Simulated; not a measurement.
TaCuN2: parities and Z2 indices — the program, plane waves and PAW

Space group R-3m (No. 166), 4 atoms in the cell of the first input below: a = 6.076 Å, b = 6.076 Å, c = 6.076 Å, α = 29.95°, β = 29.95°, γ = 29.95°.

The structure is a measured one, not always of the ambient phase, with its volume kept and shape and atoms relaxed (pressure -3.1 GPa with this functional, without spin–orbit coupling). Functional: PBEsol.

Input:

```yaml
crystal:
  lattice:
    - [1.5698300916, 0.9063418259, 5.7991293038]
    - [-1.5698300916, 0.9063418259, 5.7991293038]
    - [0.0, -1.8126836519, 5.7991293038]
  atoms:
    - { symbol: Ta, position: [0.5, 0.5, 0.5] }
    - { symbol: Cu, position: [0.0, 0.0, 0.0] }
    - { symbol: "N", position: [0.1058167073, 0.1058167073, 0.1058167073] }
    - { symbol: "N", position: [0.8941832927, 0.8941832927, 0.8941832927] }
basis:
  ecutwfc: 420
  ecutrho_ratio: 4
kpoints:
  mp_grid: { grid: [8, 8, 8] }
hamiltonian:
  xc: pbesol
scf:
  occupations: { method: gaussian, width: 0.05 }
output:
  forces: true
  stress: true
  eigenvalues: true
  populations: true
  topological_invariants: true
magnetization:
  noncollinear: true
  spin_orbit: true
```

```bash
dft run input.yaml --threads 4 --pin off --max-ram 9216MiB --backend cpu --events-out ev --progress --plain --runs-dir out
```

Time: 2.6 min on 4 threads of Arm Neoverse V1 (shared host), peak memory 0.85 GiB.

Without spin–orbit coupling the gap on a 12×12×12 mesh is 0.41 eV. With it, in a separate run (self-consistent on 10×10×10, bands on 16×16×16), a gap of 0.34 eV parts the filled from the empty bands (a gap on a mesh is an upper bound, as the edges may lie between its points, so gaps on unlike meshes don't measure the coupling's effect alone). The indices are those of the lowest 42 bands, and their direct separation from the next band is open.

Odd-parity bands among them at the eight time-reversal-invariant momenta (inversion centre at 0.000 0.000 0.000):

```json
{"k": "0.0 0.0 0.0", "odd bands": "20"}
{"k": "0.0 0.0 0.5", "odd bands": "16"}
{"k": "0.0 0.5 0.0", "odd bands": "16"}
{"k": "0.0 0.5 0.5", "odd bands": "20"}
{"k": "0.5 0.0 0.0", "odd bands": "16"}
{"k": "0.5 0.0 0.5", "odd bands": "20"}
{"k": "0.5 0.5 0.0", "odd bands": "20"}
{"k": "0.5 0.5 0.5", "odd bands": "16"}
```

Problem. What are the Z2 indices by the rule of Fu and Kane?

Solution. Each Kramers pair counts once, so δ = (−1)^(odd bands / 2): +, +, +, +, +, +, +, +. The product of all eight gives ν0, the products over the planes k_i = 1/2 the weak indices: (0;000). The Wilson-loop planes give (0;000).

Problem. The cell is scaled in volume by 0.96 and 1.05 with the atoms carried along. Do the indices change?

Solution. No.

```
volume ratio  pressure with spin–orbit coupling (GPa)  smallest direct separation sampled (eV)             at k  separation       Z2
        0.96                                      6.5                                    0.764  0.00 0.00 -0.50        open  (0;000)
        1.00                                     -3.3                                    0.767  0.00 0.00 -0.50        open  (0;000)
        1.05                                    -13.0                                    0.766  0.00 0.00 -0.50        open  (0;000)
```

Caveats: Kohn–Sham gaps are too small; Z2 indices don't see topology that rests on crystal symmetry, and an even number of inversions cancels; atoms feel forces of up to 0.29 eV/Å at volume ratio 0.96; atoms feel forces of up to 0.34 eV/Å at volume ratio 1.05; the cell shown stands at -3.3 GPa, so it isn't this functional's equilibrium.

The trivial indices fit the ionic picture of a delafossite nitride, with a filled Cu d shell, filled N s and p shells, and a formally empty Ta d shell. The change between 20 and 16 odd bands is no sign of band inversion. Ta lies half a body diagonal from the chosen inversion centre, so its Bloch phase reverses the parities of its semicore s and p states at half of the invariant momenta. Counting these with the closed Cu and N shells reproduces both values, so the occupied bands have the parities of an atomic insulator.

The gap of 0.34 eV is well below the smallest sampled direct separation of 0.767 eV, which points to an indirect gap. That separation hardly moves under compression or expansion, and the indices stay the same, so these volume changes give no hint of an approaching inversion. Direct separations alone, however, don't show that the scaled cells remain insulating, since valence and conduction bands could still overlap at different momenta.
